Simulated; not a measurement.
**MnPt₃: frozen-core PAW against all-electron methods**

```xyz
4
Lattice="3.8970 0.0000 0.0000 0.0000 3.8970 0.0000 0.0000 0.0000 3.8970" Properties=species:S:1:pos:R:3 pbc="T T T"
Mn    0.0000    0.0000    0.0000
Pt    0.0000    1.9485    1.9485
Pt    1.9485    0.0000    1.9485
Pt    1.9485    1.9485    0.0000
```

Atom numbers follow the list: Mn1, Pt2, Pt3, Pt4.

The conventional cell has a = 3.897 Å, b = 3.897 Å, c = 3.897 Å, α = 90.00°, β = 90.00°, γ = 90.00°. Mn (atom 1) is surrounded by 12 Pt at 2.76 Å. Pt (atom 2) is surrounded by 4 Mn at 2.76 Å and 8 Pt at 2.76 Å.

The cell comes from COD entry 1539005, which wasn't checked; take it as a given geometry.

The magnetic state is the one reached from the start moments; no search over orders was made, so it needn't be the ground state.

Spin–orbit coupling is left out, though it moves levels of the heavy atoms by tenths of an eV or more.

Levels of theory: DFT, PBE, PAW with the program's default frozen-core files, scalar-relativistic; DFT, PBE, all-electron PAW with datasets made for the crystal, scalar-relativistic; DFT, PBE, all-electron LAPW, scalar-relativistic.

For PAW: a Γ-centred 9×9×9 k mesh, Fermi–Dirac smearing of 0.05 eV, cutoff 420 eV, spin-polarised from start moments Mn1 4 μB. The crystal-made all-electron datasets (AE datasets) take a cutoff of 260 eV at this cell. LAPW targets a basis error of 1 meV/atom. The runs share mesh, smearing and spin set-up. Plane-wave (PAW) pressures include the program's estimate of the Pulay term.

Stress and pressure are positive in compression.

No spin–orbit coupling: at heavy atoms the gradients can be off by tens of per cent for that reason.

In a metal, gradients converge slowly with the k mesh: the values move by tens of per cent from one mesh to another, at times in sign, so only the comparison on one mesh counts.

Levels count from the Fermi level.

```csv
quantity,PAW,AE datasets,LAPW
pressure (GPa),5.40,5.38,5.38
moment of the cell (μB),4.309,4.313,4.313
highest filled spin-up level at R (eV),-0.292,-0.294,-0.294
lowest empty spin-up level at R (eV),0.135,0.134,0.134
highest filled spin-up level at X (eV),-0.167,-0.166,-0.166
lowest empty spin-up level at X (eV),0.593,0.592,0.592
field gradient Vzz at Pt2 (10²¹ V/m²),-1.71,-1.74,–
```

PAW's pressure differs from the LAPW value by +0.02 GPa.

Run times: 3 timed runs behind this (inputs of 4 atoms) needed 27 s to 2 min of wall time each, on one thread (processor not recorded). The program was a development build.
